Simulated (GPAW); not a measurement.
Here is a GPAW 26.7.0 calculation.

File run.py:

```python
from ase import Atoms
from ase.filters import FrechetCellFilter
from ase.io import write
from ase.optimize import BFGS
from ase.units import GPa
from gpaw import GPAW, PW, setup_paths

setup_paths.insert(0, '.')

atoms = Atoms(['Ni', 'Ti', 'Ti', 'Ti'],
              cell=[[3.935175, 0.0, 0.0],
                    [0.0, 3.935175, 0.0],
                    [0.0, 0.0, 3.935175]],
              scaled_positions=[[0.0, 0.0, 0.0],
                                [0.5, 0.5, 0.0],
                                [0.5, 0.0, 0.5],
                                [0.0, 0.5, 0.5]],
              pbc=True)
atoms.set_initial_magnetic_moments([1.0, 1.0, 1.0, 1.0])

calc = GPAW(mode=PW(600),
            xc='PBEsol',
            kpts={'size': (5, 5, 5), 'gamma': True},
            occupations={'name': 'fermi-dirac', 'width': 0.05},
            nbands=47,
            convergence={'density': 1e-05, 'forces': 0.0001},
            maxiter=150,
            txt='gpaw.txt')
atoms.calc = calc
opt = BFGS(FrechetCellFilter(atoms, scalar_pressure=10 * GPa), trajectory='relax.traj', logfile='-')
done = opt.run(fmax=0.02, steps=60)
calc.write('gs.gpw')
write('result.traj', atoms)
print('Converged:', done)
print('Cell:', atoms.cell.cellpar().round(4))
print('Volume:', round(atoms.get_volume(), 4))
print(atoms.get_scaled_positions().round(5))
```

Potentials or basis: PAW data sets generated in the run's folder for this functional, pw.

Command:

```bash
$ gpaw-setup -f PBEsol Ni Ti
$ OMP_NUM_THREADS=1 python run.py
```

Problem. What does it give for the relaxed cell?

Solution. a = 3.806 Å, b = 3.806 Å, c = 3.806 Å, α = 90.00°, β = 90.00°, γ = 90.00°.

Problem. Estimate the band gap on the k mesh.

Solution. None (metal or under the smearing width).

Problem. Predict the net moment.

Solution. 0.00 μB per cell.

Step by step:
```
step  energy change (eV)  largest force (eV/Å)  pressure (GPa)  volume (Å³)
   1              0.0000                0.0000           -4.89        60.94
   2             -0.0179                0.0000           -2.98        60.02
   3              0.1294                0.0000           11.25        54.74
   4              0.1007                0.0000            9.92        55.15
```

Caveat: each step starts from the last one's moments, so a moment once lost doesn't come back; the stock nickel data set gives pressures a few GPa off other programs; the real-space grid changes only in steps as the cell moves.

Timing: the PBEsol cell relaxation behind this (4 atoms in its input) took 1.9 min of wall time on one thread of Intel Xeon 6975P-C (Granite Rapids). The host was shared with other jobs, which can slow a run.
